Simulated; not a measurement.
Crystal: LiH.

```
Li H
1.0
     0.00000    2.03675    2.03675
     2.03675    0.00000    2.03675
     2.03675    2.03675    0.00000
Li H
1 1
Direct
  0.00000 0.00000 0.00000
  0.50000 0.50000 0.50000
```

Base run:

- Program: an electronic-structure code
- Functional: r2SCAN
- Potentials or basis: all-electron LAPW, scalar-relativistic
- Cutoff: 176 eV
- Density cutoff: 703 eV
- Basis error allowed: 0.001 eV/atom
- k mesh: 11 × 11 × 11
- Occupations: fermi-dirac, width 0.05 eV
- Spin: no spin polarisation

Its results: band gap on the k mesh 3.85 eV, direct; pressure -1.7 GPa.

The run is repeated on the same cell with these changes: functional from r2SCAN to LDA. What comes out?

Band gap on the k mesh 2.85 eV, direct; pressure -4.1 GPa.

r2SCAN gives the wider gap, since meta-GGAs in the generalised Kohn-Sham scheme recover part of the derivative discontinuity.

Caveats: the mesh misses the band edges, which the band path finds closer together.

Not every run made on this cell is shown here.

Wall time of the runs with 2 atoms in the input: LDA band structure, 2.2 s; r2SCAN band structure, 2.5 s. They ran on one thread of AMD EPYC 7R13 (Zen 3). Each time covers all that its run computed. The hosts were shared, and the program was a development build.
